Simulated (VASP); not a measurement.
# ScHO2 (P1) in VASP: equation of state, part 2 of 2

VASP 6.6.1. Earlier steps stand in the parts before.

### 7 Equation of state, PBE, 12.17 Å³/atom (volume scaled by 1.06)

Contents of INCAR:

```
ALGO = Normal ; EDIFF = 1E-7
ENCUT = 520 ; GGA = PE
ISIF = 2 ; ISMEAR = -1
LASPH = True ; LCHARG = False
LREAL = False ; LWAVE = False
NBANDS = 34 ; NELM = 100
PREC = Accurate ; SIGMA = 0.05
```

Contents of KPOINTS:

```
k-points
0
Gamma
  8 7 4
```

Contents of POSCAR:

```
ScHO2
1.0
    3.4686290175      0.0000000000      0.0000000000
    0.6145777464      3.8850613257      0.0000000000
    1.0645828460      0.3501829650      7.2261867401
Sc O H
2 4 2
Direct
    0.4345550000      0.8068050000      0.3063680000
    0.5888210000      0.1878450000      0.6835640000
    0.9575560000      0.8478570000      0.1633240000
    0.0586020000      0.1593440000      0.8411560000
    0.7057740000      0.7049190000      0.5722970000
    0.2844590000      0.2920350000      0.4312430000
    0.0199170000      0.0308070000      0.9756270000
    0.0285710000      0.4724810000      0.4869340000
```

Potentials or basis: VASP PAW PBE potentials, release 64 (Sc_sv, O, H).

On the command line:

```console
$ cat potpaw_PBE.64/Sc_sv/POTCAR potpaw_PBE.64/O/POTCAR potpaw_PBE.64/H/POTCAR > POTCAR
$ mpirun -np 1 vasp_std > vasp.out
```

OUTCAR:

```text
EDIFF = 1E-7
   ENCUT = 520
   GGA = PE
   ISIF = 2
   ISMEAR = -1
   LASPH = True
   LREAL = False
   NELM = 100
   PREC = Accurate

 Found    114 irreducible k-points:

 Following reciprocal coordinates:
            Coordinates               Weight
  0.000000  0.000000  0.000000      1.000000
  0.125000  0.000000  0.000000      2.000000
  0.250000  0.000000  0.000000      2.000000
  0.375000  0.000000  0.000000      2.000000
  0.500000  0.000000  0.000000      1.000000
  0.000000  0.142857  0.000000      2.000000
   k-points           NKPTS =    114   k-points in BZ     NKDIM =    114   number of bands    NBANDS=     34
   number of dos      NEDOS =    301   number of ions     NIONS =      8
   total plane-waves  NPLWV =  45360
   dimension x,y,z NGX =    28 NGY =   30 NGZ =   54
   dimension x,y,z NGXF=    56 NGYF=   60 NGZF=  108
   ions per type =               2   4   2
   NGX,Y,Z   is equivalent  to a cutoff of  13.42, 12.68, 12.28 a.u.
   NGXF,Y,Z  is equivalent  to a cutoff of  26.84, 25.36, 24.55 a.u.
 SYSTEM =  unknown system
   PREC   = accura    normal or accurate (medium, high low for compatibility)
   ISTART =      0    job   : 0-new  1-cont  2-samecut
   ICHARG =      2    charge: 1-file 2-atom 10-const
   ISPIN  =      1    spin polarized calculation?
[... 58 lines left out ...]
 fundamental gap:      4.2656877596
 Fermi energy:         1.4122083372

 k-point     1 :       0.0000    0.0000    0.0000
  band No.  band energies     occupation
      1     -47.6559      2.00000
      2     -47.1805      2.00000
      3     -26.4123      2.00000
      4     -26.2415      2.00000
      5     -26.1965      2.00000
      6     -25.9031      2.00000
[... 211 lines left out ...]
     33       6.6832      0.00000
     34       7.0735      0.00000

 [... further k-points ...]
[... 5 lines left out ...]
  --------------------------------------------------------------------------------------
  -------------------------------------------------------------------------------------
  Total       -4.2951929     -3.4664984     -3.6527458      0.1967342      0.2622364      0.1452246
  in kB      -70.6689024    -57.0343728    -60.0987062      3.2368717      4.3145812      2.3893837
  external PRESSURE =     -62.6006605 kB  Pullay stress =       0.0000000 kB

 VOLUME and BASIS-vectors are now :
 -----------------------------------------------------------------------------
  energy-cutoff  :      520.00
  volume of cell :       97.38
      direct lattice vectors                 reciprocal lattice vectors
     3.468629018  0.000000000  0.000000000     0.288298344 -0.045605907 -0.040262876
     0.614577746  3.885061326  0.000000000     0.000000000  0.257396194 -0.012473489
     1.064582846  0.350182965  7.226186740     0.000000000  0.000000000  0.138385574

 POSITION                                       TOTAL-FORCE (eV/Angst)
 -----------------------------------------------------------------------------------
      2.32931      3.24177      2.21387         0.138359      0.169547     -0.099454
      2.88556      0.96916      4.93956        -0.149466     -0.159126     -0.009430
      4.01635      3.35117      1.18021        -0.012141      0.090315      0.431672
      1.19668      0.91362      6.07835        -0.010387     -0.230607     -0.070959
      3.49055      2.93906      4.13552        -0.092797     -0.006194     -0.021859
      1.62525      1.28559      3.11624        -0.117261      0.279771      0.222502
      1.12665      0.46134      7.05006         0.018170      0.116024     -0.303793
      0.90786      2.00613      3.51868         0.225522     -0.259730     -0.148680
 -----------------------------------------------------------------------------------
    total drift:                                0.000181      0.000502     -0.001329

  FREE ENERGIE OF THE ION-ELECTRON SYSTEM (eV)
  ---------------------------------------------------
  free  energy   TOTEN  =       -58.2845684285 eV

  energy  without entropy=      -58.2845684285  energy(sigma->0) =      -58.28456843
```

OSZICAR:

```text
N       E                     dE             d eps       ncg     rms          rms(c)
DAV:   1     0.766258528041E+03    0.76626E+03   -0.22258E+04  7760   0.145E+03
DAV:   2     0.749808407403E+02   -0.69128E+03   -0.66622E+03  7920   0.502E+02
DAV:   3    -0.636600347562E+02   -0.13864E+03   -0.13201E+03 12652   0.205E+02
DAV:   4    -0.709324949746E+02   -0.72725E+01   -0.72389E+01 12580   0.547E+01
DAV:   5    -0.710255951578E+02   -0.93100E-01   -0.93016E-01 12296   0.727E+00    0.225E+01
DAV:   6    -0.583849257437E+02    0.12641E+02   -0.54805E+01 12156   0.605E+01    0.862E+00
DAV:   7    -0.584077584825E+02   -0.22833E-01   -0.44190E+00 12270   0.161E+01    0.566E+00
DAV:   8    -0.582907221600E+02    0.11704E+00   -0.73987E-01 11804   0.795E+00    0.973E-01
DAV:   9    -0.582853004596E+02    0.54217E-02   -0.44891E-02 11284   0.199E+00    0.567E-01
DAV:  10    -0.582824709171E+02    0.28295E-02   -0.26161E-02 11234   0.119E+00    0.191E-01
DAV:  11    -0.582840415419E+02   -0.15706E-02   -0.28861E-03 11910   0.532E-01    0.759E-02
DAV:  12    -0.582843784335E+02   -0.33689E-03   -0.67232E-04 10704   0.184E-01    0.420E-02
DAV:  13    -0.582845444572E+02   -0.16602E-03   -0.23183E-04 10660   0.114E-01    0.190E-02
DAV:  14    -0.582845617846E+02   -0.17327E-04   -0.52642E-05 11704   0.754E-02    0.112E-02
DAV:  15    -0.582845672726E+02   -0.54880E-05   -0.15901E-05 10480   0.359E-02    0.605E-03
DAV:  16    -0.582845684730E+02   -0.12004E-05   -0.39621E-06 11544   0.188E-02    0.232E-03
DAV:  17    -0.582845684285E+02    0.44528E-07   -0.67815E-07 10288   0.714E-03
   1 F= -.58284568E+02 E0= -.58284568E+02  d E =-.758636E-11
```

stdout:

```text
POSCAR found type information on POSCAR ScO H
 POSCAR found :  3 types and       8 ions
 scaLAPACK will be used
 LDA part: xc-table for (Slater+PW92), standard interpolation
 POSCAR, INCAR and KPOINTS ok, starting setup
 FFT: planning ... GRIDC
 FFT: planning ... GRID_SOFT
 FFT: planning ... GRID
 WAVECAR not read
 entering main loop
```

Wall time 4.5 min (1 thread of Intel Xeon Platinum 8488C (Sapphire Rapids), shared host); peak memory 0.41 GiB.

What came out:

| Property | Result |
| --- | --- |
| Free energy | -58.2846 eV |
| Pressure | -6.3 GPa |
| Largest force | 0.441 eV/Å |
| Band gap on the k mesh | 4.27 eV, indirect (least direct gap 4.31 eV) |

Caveat: an odd mesh through Γ misses points on the zone boundary, where band edges often lie.

### 8 Equation of state, PBE

Potentials or basis: VASP PAW PBE potentials, release 64 (Sc_sv, O, H).

This step only gathers the single runs of the series.

What came out:

```yaml
Equilibrium_volume: 11.57 Å³/atom
Bulk_modulus_at_fixed_shape_and_positions: 132 GPa
Pressure_derivative_of_the_bulk_modulus: 4.0
```

Energy against volume, from the lowest point:
| volume (Å³/atom) | energy (meV/atom) |
| --- | --- |
| 10.794 | 23.75 |
| 11.024 | 11.23 |
| 11.254 | 3.46 |
| 11.483 | 0.00 |
| 11.713 | 0.44 |
| 11.943 | 4.40 |
| 12.172 | 11.55 |

Caveat: the cell was scaled at fixed shape and fractional positions, which overstates the stiffness of a crystal with free parameters, most of all of layers and chains.
